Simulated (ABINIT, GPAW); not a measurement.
Given: the input of a run of ABINIT 10.8.3 (patched build) on TiTeSe. The cell comes from a database or a generator and needn't be the stable form of this composition.

Contents of run.abi:

```
# Pseudopotentials
pp_dirpath "./"
pseudos "Te.upf, Se.upf, Ti.upf"

# Structure
acell 3*1.0
rprim
     6.9638824871     0.0000000000     0.0000000000
    -3.4819412436     6.0308991428     0.0000000000
     0.0000000000     0.0000000000    12.5378615485
ntypat 3
znucl 52 34 22
natom 3
typat 1 2 3
xred
     0.6666666667     0.3333333333     0.2516679400
     0.3333333333     0.6666666667     0.7696176800
     0.0000000000     0.0000000000     0.9787153900

# Plane-wave basis
ecut 43.0

# k points
kptopt 1
ngkpt 8 8 4
nshiftk 1
shiftk 0.0 0.0 0.0

# Exchange and correlation
ixc -116133

# Bands and occupations
nband 27
occopt 3
tsmear 0.00183747

# SCF cycle
nstep 100
tolvrs 1.0e-10

# Output
iomode 3
prtwf 0
prtden 0
prteig 0
prtebands 0
enunit 2
```

Potentials or basis: PseudoDojo NC SR PBEsol v0.4.1 standard.

The run is started by

```sh
$ abinit run.abi > log 2>&1
```

Q: What does the same run look like in GPAW 26.7.0 (ASE script)? Potentials or basis there: PAW data sets generated for this functional, cutoff 600 eV.

A: As run (cutoffs and basis follow the program's own potentials, and thresholds, step limits or extra output files can differ):

File run.py:

```python
from ase import Atoms
from ase.dft.bandgap import bandgap
from ase.io import write
from ase.units import GPa
from gpaw import GPAW, PW, setup_paths

setup_paths.insert(0, '.')

atoms = Atoms(['Te', 'Se', 'Ti'],
              cell=[[3.6851279116, 0.0, 0.0],
                    [-1.8425639558, 3.1914143876, 0.0],
                    [0.0, 0.0, 6.6347506049]],
              scaled_positions=[[0.6666666667, 0.3333333333, 0.25166794],
                                [0.3333333333, 0.6666666667, 0.76961768],
                                [0.0, 0.0, 0.97871539]],
              pbc=True)

calc = GPAW(mode=PW(600),
            xc='PBEsol',
            kpts={'size': (8, 8, 4), 'gamma': True},
            occupations={'name': 'fermi-dirac', 'width': 0.05},
            nbands=24,
            convergence={'density': 1e-05, 'energy': 1e-05},
            maxiter=150,
            txt='gpaw.txt')
atoms.calc = calc
energy = atoms.get_potential_energy()
forces = atoms.get_forces()
stress = atoms.get_stress()
calc.write('gs.gpw')
write('result.traj', atoms)
print(f'Energy: {energy:.6f} eV')
print('Forces (eV/A):')
print(forces.round(4))
print('Stress (GPa):', (stress / GPa).round(3))
print('Fermi level:', round(calc.get_fermi_level(), 4), 'eV')
print(f'Gap: {bandgap(calc)[0]:.4f} eV, direct: {bandgap(calc, direct=True)[0]:.4f} eV')
```

Potentials or basis: PAW data sets generated in the run's folder for this functional, pw.

Run with:

```sh
$ gpaw-setup -f PBEsol Se Te Ti
$ OMP_NUM_THREADS=1 python run.py
```

Both were run:

|  | ABINIT | GPAW |
| --- | --- | --- |
| Pressure | -2.6 GPa | -2.8 GPa |

The potentials hold 44 and 24 valence electrons a cell.

Pressure is positive in compression.

Wall times with 3 atoms in the input: PBEsol single point in GPAW, 41 s on one thread of Arm Neoverse V2. Time covers all that its run computed. The hosts were shared with other jobs.
